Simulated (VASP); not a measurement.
# On-the-fly training of a machine-learned force field: compounds in the zincblende structure

PBE, machine-learned force field (on-the-fly training), VASP 6.6.1. Ensemble of the training: NpT, Langevin, temperature ramp.

| System | Temperature the field is meant for (K) | k mesh | TEBEG | TEEND |
|---|---|---|---|---|
| SiC | 700 | 2 × 2 × 2 | 210 | 910 |
| GaP | 700 | 2 × 2 × 2 | 210 | 910 |
| ZnS | 700 | 1 × 1 × 1 | 210 | 910 |
| ZnSe | 300 | 2 × 2 × 2 | 90 | 390 |
| GaSb | 300 | 1 × 1 × 1 | 90 | 390 |

Order these by MD steps with a DFT calculation, the largest first.

## Answer

| System | MD steps with a DFT calculation | Force error on the training data while learning (meV/Å) | Energy error on the training data while learning (meV/atom) | Last threshold of the force error (eV/Å) |
|---|---|---|---|---|
| ZnS | 237 | 12.9 | 0.144 | 0.0102 |
| GaP | 162 | 29.0 | 1.896 | 0.0364 |
| ZnSe | 142 | 8.9 | 0.193 | 0.0055 |
| GaSb | 135 | 45.3 | 0.766 | 0.0203 |
| SiC | 102 | 18.7 | 0.113 | 0.0084 |

Limits: These errors are on the data that the field was fitted to, not on fresh structures.

## Input for ZnSe

INCAR:
```
SYSTEM = ZnSe
PREC = Normal
ENCUT = 360
EDIFF = 1E-6
ISMEAR = 0
SIGMA = 0.05
ALGO = Normal
LREAL = Auto
LASPH = .TRUE.
NELM = 80
NELMIN = 4
LWAVE = .FALSE.
LCHARG = .FALSE.
GGA = PE
KPAR = 4
NCORE = 2
IBRION = 0
NSW = 3000
POTIM = 3
TEBEG = 90
TEEND = 390
ISYM = 0
MDALGO = 3
LANGEVIN_GAMMA = 10 10
ISIF = 3
RANDOM_SEED = 709062 0 0
LANGEVIN_GAMMA_L = 5
PMASS = 100
ML_LMLFF = .TRUE.
ML_MODE = train
NWRITE = 0
ML_MCONF = 600
ML_MB = 1200
```

KPOINTS:
```
k-points
0
Monkhorst-Pack
  2 2 2
```

POSCAR:
```
ZnSe
1.0
    0.0000000000      5.6676000000      5.6676000000
    5.6676000000      0.0000000000      5.6676000000
    5.6676000000      5.6676000000      0.0000000000
Se Zn
8 8
Direct
    0.3750000000      0.3750000000      0.3750000000
    0.3750000000      0.3750000000      0.8750000000
    0.3750000000      0.8750000000      0.3750000000
    0.3750000000      0.8750000000      0.8750000000
    0.8750000000      0.3750000000      0.3750000000
    0.8750000000      0.3750000000      0.8750000000
    0.8750000000      0.8750000000      0.3750000000
    0.8750000000      0.8750000000      0.8750000000
    0.0000000000      0.0000000000      0.0000000000
    0.0000000000      0.0000000000      0.5000000000
    0.0000000000      0.5000000000      0.0000000000
    0.0000000000      0.5000000000      0.5000000000
    0.5000000000      0.0000000000      0.0000000000
    0.5000000000      0.0000000000      0.5000000000
    0.5000000000      0.5000000000      0.0000000000
    0.5000000000      0.5000000000      0.5000000000
```

Commands:
```
cat potpaw_PBE.64/Se/POTCAR potpaw_PBE.64/Zn/POTCAR > POTCAR
mpirun -np 8 vasp_std > vasp.out
cp ML_ABN ../ML_AB.train
cp ML_FFN ../ML_FF.train
```

Cost: 5 timed runs behind this (inputs of 16 to 64 atoms) took 30 to 77 min of wall time each (median 52 min), on 8 MPI ranks of various AMD EPYC and Intel Xeon processors. Launch command of the longest: `mpirun -np 8 vasp_gam > vasp.out`. The hosts were shared with other jobs.
